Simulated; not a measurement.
Runs of the program on CrSe2. Symmetry: P-3m1, No. 164, trigonal system. Conventional cell: a = 3.528 Å, b = 3.528 Å, c = 5.773 Å, α = 90.00°, β = 90.00°, γ = 120.00°. Around Se (site symmetry 3m) lie 3 Cr at 2.49 Å. Around Cr (site symmetry -3m) lie 6 Se at 2.49 Å. The cell comes from a database or a generator and needn't be the stable form of this composition.

| task | level | k mesh | points for each segment of the path | atoms under strain | gap on the mesh (eV) | pressure (GPa) | moment (μB) | largest force (eV/Å) |
| --- | --- | --- | --- | --- | --- | --- | --- | --- |
| band structure | RPBE | 9 × 9 × 5 | 14 | - | none | 3.1 | 2.20 | 0.22 |
| phonons | PBEsol | 7 × 7 × 4 | - | - | none | - | 2.16 | - |
| band structure | revPBE | 9 × 9 × 5 | 14 | - | none | 2.3 | 2.20 | (b) |
| elastic constants | PBEsol | 7 × 7 × 4 | - | relaxed | none | (a) | 2.16 | - |

Alike in all rows: potentials or basis built-in PAW; spin collinear, ferromagnetic start; cell as given; cutoff (eV) 420; smearing fermi-dirac 0.05 eV.

Q: Estimate the missing entries.

A: (a) -3.2; (b) 0.19.

Caveats: this functional lacks dispersion, which binds the layers, so the pressure and a relaxed spacing across them are unreliable; a cell with one magnetic atom can't hold antiferromagnetic order, which such compounds often take; the PAW data sets come from PBE, with cores solved anew for the run's functional, which leaves a small shift of forces and pressure; the cell is more than 3 GPa from zero pressure, which shifts response properties (some runs); elastic constants of metals need much finer meshes, so these are rough (some runs).

A k mesh can miss the band edges, and the runs leave out spin-orbit coupling on Se.

A gap of «none» marks a metal or a gap under the smearing width.

Wall time of the runs: revPBE band structure (3 atoms), 14 s; RPBE band structure (3 atoms), 14 s; PBEsol phonon run, 41 s; PBEsol elastic-constant run (3 atoms), 2.1 min. They ran on 2 threads of AMD EPYC 7R13 (Zen 3) or Intel Xeon Platinum 8259CL (Skylake/Cascade Lake). Launch command: `dft run input.yaml --threads 2 --pin off --max-ram 5632MiB --backend cpu --events-out ev --progress --plain --runs-dir out`. The times give a sense of scale, and aren't a controlled comparison. The hosts were shared, and the program was a development build.
